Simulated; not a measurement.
# AgI (Iodargyrite): the effect of functional

AgI (Iodargyrite):

```
CELL_PARAMETERS angstrom
4.65040 0.00000 0.00000
-2.32520 4.02737 0.00000
0.00000 0.00000 7.61896
ATOMIC_POSITIONS crystal
I 0.33333 0.66667 0.50000
I 0.66667 0.33333 0.00000
Ag 0.33333 0.66667 0.13000
Ag 0.66667 0.33333 0.63000
```

The cell isn't the ideal one: volume scaled by 1.04.

Alike in all runs:

```yaml
Program: an electronic-structure code
Task: single point
Potentials_or_basis: built-in PAW
k_mesh: 7 × 7 × 4
Occupations: fermi-dirac, width 0.05 eV
Spin: no spin polarisation
```

```tsv
functional	cutoff	gap on the mesh (eV)	pressure (GPa)	largest force (eV/Å)
PBEsol	420 eV (not typed: the program's choice for these potentials)	?	?	?
r2SCAN	500 eV (not typed: the program's choice for these potentials)	1.87	-0.1	0.07
LDA	420 eV (not typed: the program's choice for these potentials)	1.09	-3.4	0.06
```

Problem. What does the run with functional PBEsol give?

Solution. gap on the mesh 1.24 eV; pressure -1.8 GPa; largest force 0.07 eV/Å.

Caveats: odd divisions of the mesh miss points on the zone boundary, where band edges often lie, so the gap on the mesh can be too wide; spin-orbit coupling is left out, which moves the levels of the heavy elements; the PAW data sets come from PBE, with cores solved anew for the run's functional, which leaves a small shift of forces and pressure.

Runs at the PBE level aren't shown here.

Wall times with 4 atoms in the input: LDA single point, 7.3 s; PBEsol single point, 7.4 s; r2SCAN single point, 16 s. They ran on 2 threads of Intel Xeon at 2.7 GHz. Launch command: `dft run input.yaml --threads 2 --pin off --max-ram 5632MiB --backend cpu --events-out ev --progress --plain --runs-dir out`. This isn't a like-for-like benchmark. The hosts were shared, so the times are rough. The program was a development build.
